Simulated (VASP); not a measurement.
The system is TaP.

```
Ta P
1.0
    -1.66250    1.66250    5.70070
     1.66250   -1.66250    5.70070
     1.66250    1.66250   -5.70070
Ta P
2 2
Direct
  0.74958 0.24958 0.50000
  0.99958 0.99958 0.00000
  0.16642 0.66642 0.50000
  0.41642 0.41642 0.00000
```

The cell is a database's computed one.

```yaml
Program: VASP 6.6.1
Task: relaxation of cell and atoms
Functional: PBEsol
Potentials_or_basis: VASP PAW PBE potentials, release 64 (Ta_pv, P)
Cutoff: 600 eV
k_mesh: 16 × 16 × 16
Occupations: methfessel-paxton, width 0.1 eV
Spin: no spin polarisation
```

At the start: pressure -3.9 GPa; volume 15.76 Å³/atom.

Task: How do energy, volume and symmetry change on relaxing?

Result: Over 8 steps the energy falls by 3.7 meV/atom and the volume is 15.47 Å³/atom (-1.8 %); space group I4_1md (No. 109, to 0.05 Å).

Step by step:
| step | energy change (eV) | largest force (eV/Å) | pressure (GPa) | volume (Å³) |
| --- | --- | --- | --- | --- |
| 1 | 0.0000 | 0.0124 | -3.85 | 63.02 |
| 2 | 0.0457 | 0.0471 | 8.88 | 59.63 |
| 3 | -0.0141 | 0.0222 | 0.01 | 61.89 |
| 4 | -0.0141 | 0.0224 | 0.06 | 61.87 |
| 5 | -0.0149 | 0.0286 | 0.05 | 61.85 |
| 6 | -0.0149 | 0.0295 | 0.04 | 61.85 |
| 7 | -0.0149 | 0.0302 | 0.04 | 61.84 |
| 8 | -0.0150 | 0.0093 | -0.07 | 61.87 |

Final structure:
```
Ta P
1.0
    -1.65612    1.65612    5.63973
     1.65612   -1.65612    5.63973
     1.65612    1.65612   -5.63973
Ta P
2 2
Direct
  0.74932 0.24932 0.50000
  0.99932 0.99932 0.00000
  0.16668 0.66668 0.50000
  0.41668 0.41668 0.00000
```

Caveat: the PAW data sets were made with another functional, which shifts forces and pressure a little.

Cost: the PBEsol cell relaxation behind this (4 atoms in its input) needed 43 min (wall time) on 2 MPI ranks of Intel Xeon Platinum 8488C (Sapphire Rapids). Command: `mpirun -np 2 vasp_std > vasp.out`. The host was shared with other jobs, which can slow a run.
